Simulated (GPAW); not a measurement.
TiO:

```
CELL_PARAMETERS angstrom
4.08667 0.00000 0.00000
0.00000 4.08667 0.00000
0.00000 0.00000 4.08667
ATOMIC_POSITIONS crystal
Ti 0.50000 0.00000 0.50000
Ti 0.00000 0.50000 0.50000
Ti 0.50000 0.50000 0.00000
O 0.00000 0.00000 0.50000
O 0.50000 0.00000 0.00000
O 0.00000 0.50000 0.00000
```

The cell comes from a database or a generator and needn't be the stable form of this composition.

* Program: GPAW 26.7.0
* Task: relaxation of cell and atoms
* Functional: PBEsol
* Dispersion: D4
* Potentials or basis: PAW data sets generated in the run's folder for this functional
* Cutoff: 800 eV
* Basis: pw
* k mesh: 6 × 6 × 6
* Occupations: fermi-dirac, width 0.05 eV
* Spin: no spin polarisation

At the start: pressure -8.8 GPa; volume 11.38 Å³/atom.

Problem. Where does the relaxation end?

Solution. Over 4 steps the energy falls by 12.3 meV/atom and the volume is 10.91 Å³/atom (-4.1 %); space group Pm-3m (No. 221, to 0.05 Å).

Step by step:
```
step  energy change (eV)  largest force (eV/Å)  pressure (GPa)  volume (Å³)
   1              0.0000                0.0000           -8.83        68.25
   2             -0.0153                0.0000           -7.97        67.95
   3             -0.0736                0.0000            0.44        65.31
   4             -0.0740                0.0000           -0.02        65.44
```

Final structure:
```cif
data_structure
_symmetry_space_group_name_H-M 'P 1'
_symmetry_Int_Tables_number 1
_cell_length_a 4.0299
_cell_length_b 4.0299
_cell_length_c 4.0299
_cell_angle_alpha 90.000
_cell_angle_beta 90.000
_cell_angle_gamma 90.000
_cell_volume 65.44
loop_
_atom_site_label
_atom_site_type_symbol
_atom_site_fract_x
_atom_site_fract_y
_atom_site_fract_z
_atom_site_occupancy
Ti1 Ti 0.50000 0.00000 0.50000 1
Ti2 Ti 0.00000 0.50000 0.50000 1
Ti3 Ti 0.50000 0.50000 0.00000 1
O1 O 0.00000 0.00000 0.50000 1
O2 O 0.50000 0.00000 0.00000 1
O3 O 0.00000 0.50000 0.00000 1
```

Caveat: the real-space grid changes only in steps as the cell moves; pairwise dispersion overbinds metals, which lowers pressure and volume.

Timing: the PBEsol+D4 cell relaxation behind this (6 atoms in its input) took 3.3 min on one thread of Arm Neoverse V2. The host was shared, so the time is rough.
